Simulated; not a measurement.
Ag2S:

```
Ag S
1.0
     0.00000    3.12399    3.12399
     3.12399    0.00000    3.12399
     3.12399    3.12399    0.00000
Ag S
2 1
Direct
  0.25000 0.25000 0.25000
  0.75000 0.75000 0.75000
  0.00000 0.00000 0.00000
```

The cell is a database's computed one.

Base run:

| Property | Result |
| --- | --- |
| Program | unnamed code |
| Functional | RPBE |
| Potentials or basis | built-in PAW |
| Cutoff | 420 eV (not typed: the program's choice for these potentials) |
| k mesh | 7 × 7 × 7 |
| Occupations | fermi-dirac, width 0.05 eV |
| Spin | no spin polarisation |

Its results: band gap on the k mesh none (metal or under the smearing width); pressure 2.6 GPa.

Question: After a change of settings the same cell gave: band gap on the k mesh none (metal or under the smearing width); pressure 1.8 GPa. Which change was it?
A. functional from RPBE to BLYP
B. functional from RPBE to r2SCAN; cutoff from 420 eV (not typed: the program's choice for these potentials) to 500 eV (not typed: the program's choice for these potentials)
C. functional from RPBE to revPBE

Answer: C.

Caveats: the PAW data sets come from PBE, with cores solved anew for the run's functional, which leaves a small shift of forces and pressure.

Runs at the PBE level aren't shown here.

Wall time of the runs with 3 atoms in the input: RPBE band structure, 1 s; BLYP band structure, 1.1 s; revPBE band structure, 1.4 s; r2SCAN band structure, 2.1 s. They ran on 2 threads of AMD EPYC 9R45 (Zen 5). Each time covers all that its run computed. The hosts were shared with other jobs. The program was a development build.
